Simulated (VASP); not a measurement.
# AgBr, energy difference of two geometries: which settings are enough?

AgBr, Fm-3m (no. 225), 2 atoms in the cell. PBEsol, energy difference of two geometries; PAW potentials Ag, Br (PBE set). VASP 6.6.1.

Wanted: energy difference within 0.5 meV/atom.

What the run is for: energy difference; Second geometry: volume scaled by 1.04.

Caution: the series after EDIFF ran at its loose choice, so their scatter is partly unfinished convergence.

The series start from Plane-wave cutoff (eV): 320; k-point mesh: 7 × 7 × 7; Precision mode (PREC): Accurate; Electronic threshold (eV): 1e-6; Aspherical gradient terms in the spheres (LASPH): yes; Electronic algorithm: ALGO=Normal. Each series keeps the choices made before it, and each single choice may use up half of a tolerance. Times cover all steps of a run.

## Plane-wave cutoff (eV)

| Plane-wave cutoff (eV) | Energy difference (meV/atom) | Time (s) |
|---|---|---|
| 200 | 2.40 | 5.2 |
| 250 | 14.88 | 5.6 |
| 290 | 14.44 | 6.4 |
| 320 | 14.59 | 6.1 |
| 380 | 14.37 | 9.9 |
| 440 | 14.43 | 10 |
| 520 | 14.43 | 11 |
| 650 (reference) | 14.42 | 16 |

Chosen: 290, the loosest value from which every tighter one stays within half of the tolerance.

## k-point mesh

| k-point mesh | Energy difference (meV/atom) | Time (s) |
|---|---|---|
| 2 × 2 × 2 | -25.41 | 4.3 |
| 3 × 3 × 3 | 9.38 | 3.6 |
| 4 × 4 × 4 | 12.77 | 4.2 |
| 5 × 5 × 5 | 14.07 | 4.9 |
| 7 × 7 × 7 | 14.44 | 6.4 |
| 8 × 8 × 8 | 14.46 | 7.0 |
| 10 × 10 × 10 | 14.47 | 8.9 |
| 13 × 13 × 13 (reference) | 14.47 | 16 |

Chosen: 7 × 7 × 7.

## Precision mode (PREC)

| Precision mode (PREC) | Energy difference (meV/atom) | Time (s) |
|---|---|---|
| SingleN | 15.06 | 6.4 |
| Normal | 14.42 | 5.9 |
| Accurate (reference) | 14.44 | 6.4 |

Chosen: Normal.

## Electronic threshold (eV)

| Electronic threshold (eV) | Energy difference (meV/atom) | Time (s) |
|---|---|---|
| 0.001 | 14.43 | 4.2 |
| 0.0001 | 14.43 | 4.7 |
| 1e-5 | 14.42 | 4.7 |
| 1e-6 | 14.42 | 5.9 |
| 1e-7 | 14.42 | 5.4 |
| 1e-8 (reference) | 14.42 | 7.9 |

Chosen: 0.001.

## Aspherical gradient terms in the spheres (LASPH)

| Aspherical gradient terms in the spheres (LASPH) | Energy difference (meV/atom) | Time (s) |
|---|---|---|
| yes | 14.43 | 4.2 |
| no | 14.42 | 3.6 |

Chosen: yes; no other choice that stays within half of the tolerance saves 30 % of the time.

## Electronic algorithm

| Electronic algorithm | Energy difference (meV/atom) | Time (s) |
|---|---|---|
| ALGO=Normal | 14.43 | 4.2 |
| ALGO=Fast | 14.43 | 5.5 |
| ALGO=VeryFast | 14.44 | 5.4 |
| ALGO=All ISEARCH=1 | 14.43 | 6.2 |
| ALGO=All ISEARCH=0 | 14.43 | 7.2 |
| ALGO=Damped TIME=0.4 | 14.43 | 5.7 |
| ALGO=Damped TIME=0.1 | 6.19 | 5.9 |
| ALGO=Old Fast | 14.42 | 3.8 |

Chosen: ALGO=Normal.

All of these runs have EDIFF = 0.001, as chosen above, so part of the differences may be unfinished self-consistency or another electronic state.

## All choices together

| Input | Energy difference (meV/atom) |
|---|---|
| the program's defaults (naive) | 14.06 |
| chosen settings | 14.43 |
| reference settings throughout | 14.46 |

The tolerance is met.

## The input

INCAR:
```
GGA      = PS             # functional
ISMEAR   = 0              # smearing method
SIGMA    = 0.03           # smearing width, eV
LWAVE    = F              # write WAVECAR
LCHARG   = F              # write CHGCAR
ISIF     = 2              # what is computed and relaxed
PREC     = Normal         # precision mode
LASPH    = T              # aspherical terms in the spheres
LREAL    = F              # projectors in reciprocal space
ALGO     = Normal         # electronic algorithm
EDIFF    = 0.001          # SCF threshold, eV
NELM     = 120            # most SCF steps
GGA_COMPAT= F            
ENCUT    = 290            # plane-wave cutoff, eV
EFERMI   = MIDGAP        
```

KPOINTS:
```
Automatic mesh
0
Gamma
  7 7 7
  0 0 0
```

POSCAR.step1:
```
AgBr
1.0
    0.0000000000      2.8701500000      2.8701500000
    2.8701500000      0.0000000000      2.8701500000
    2.8701500000      2.8701500000      0.0000000000
Ag Br
1 1
Direct
    0.0000000000      0.0000000000      0.0000000000
    0.5000000000      0.5000000000      0.5000000000
```

POSCAR.step2:
```
AgBr
1.0
    0.0000000000      2.9079194629      2.9079194629
    2.9079194629      0.0000000000      2.9079194629
    2.9079194629      2.9079194629      0.0000000000
Ag Br
1 1
Direct
    0.0000000000      0.0000000000      0.0000000000
    0.5000000000      0.5000000000      0.5000000000
```

Commands (each step's output is kept before the next begins):
```
cat potpaw_PBE.64/Ag/POTCAR potpaw_PBE.64/Br/POTCAR > POTCAR
cp POSCAR.step1 POSCAR
mpirun -np 1 vasp_std > vasp.out
cp POSCAR.step2 POSCAR
mpirun -np 1 vasp_std > vasp.out
```

The naive input happens to agree within the tolerance here, in 1.6 s.

The chosen input took VASP 6.6.1 4.2 s on 1 core (Intel Xeon 6975P-C (Granite Rapids)), a shared host.

## An input that fails: too few electronic steps

The electronic loop stops at its limit of 7 steps.

Changes against the starting input:
```
- NELM = 120
+ NELM = 7
```
